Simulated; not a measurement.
Calculated O-17 NMR of the central transition for AlPO4

Cell: an entry of the Crystallography Open Database (COD), its atoms then relaxed with PBE in this cell.

```cif
data_AlPO4
_symmetry_space_group_name_H-M 'P3_121'
_symmetry_Int_Tables_number 152
_cell_length_a 4.9458
_cell_length_b 4.9458
_cell_length_c 10.9526
_cell_angle_alpha 90.000
_cell_angle_beta 90.000
_cell_angle_gamma 120.000
loop_
_atom_site_label
_atom_site_type_symbol
_atom_site_symmetry_multiplicity
_atom_site_Wyckoff_symbol
_atom_site_fract_x
_atom_site_fract_y
_atom_site_fract_z
Al Al 3 a 0.4628 0.0000 0.3333
P P 3 b 0.4627 0.0000 0.8333
O7 O 6 c 0.4131 0.2985 0.3947
O13 O 6 c 0.4113 0.2641 0.8806
```

One atom of each set is listed.

Computed with an electronic-structure code: DFT, PBE, plane waves and PAW, scalar-relativistic, 420 eV cutoff, Γ-centred 5×5×2 k-points, Fermi–Dirac smearing 0.02 eV.

O-17 has I = 5/2 and Q = -25.58 mb (Pyykkö 2018); at 18.8 T its Larmor frequency is ν₀ = 108.6 MHz. Only the quadrupole interaction is simulated: positions count from each site's isotropic chemical shift, and J coupling is left out, as are shift anisotropy and dipolar coupling, which fast spinning averages.

Task: Give C_Q, η, the quadrupolar product P_Q = |C_Q|(1 + η²/3)^½, the second-order isotropic shift and the breadth of the pattern (fast magic-angle spinning) for each O site.

Result: 

```tsv
site	first shell	C_Q (MHz)	η	P_Q (MHz)	δ_QIS (ppm)	breadth (kHz)
O7	1 P at 1.54 Å, 1 Al at 1.75 Å, angle 140°	-6.58	0.21	6.63	-22.4	5.51
O13	1 P at 1.54 Å, 1 Al at 1.76 Å, angle 139°	-6.55	0.16	6.57	-22.0	5.35
```

δ_QIS = −(ν_Q²/30ν₀²)[I(I+1) − 3/4](1 + η²/3) × 10⁶ ppm with ν_Q = 3|C_Q|/[2I(2I−1)]; it falls as 1/B₀² in ppm, and the breadth as 1/B₀ in kHz.

At O7 and O13 V_zz points along the shorter of its two bonds, to P (within 9°) in each case.

Time and hardware: a run of the calculation behind this (18 atoms in its input) took 85 s of wall time on one thread of Arm Neoverse V1. Command: `dft run input.yaml --threads 1 --pin off --max-ram 2560MiB --backend cpu --events-out ev --progress --plain --runs-dir out`. The host was shared, and the program was a development build.
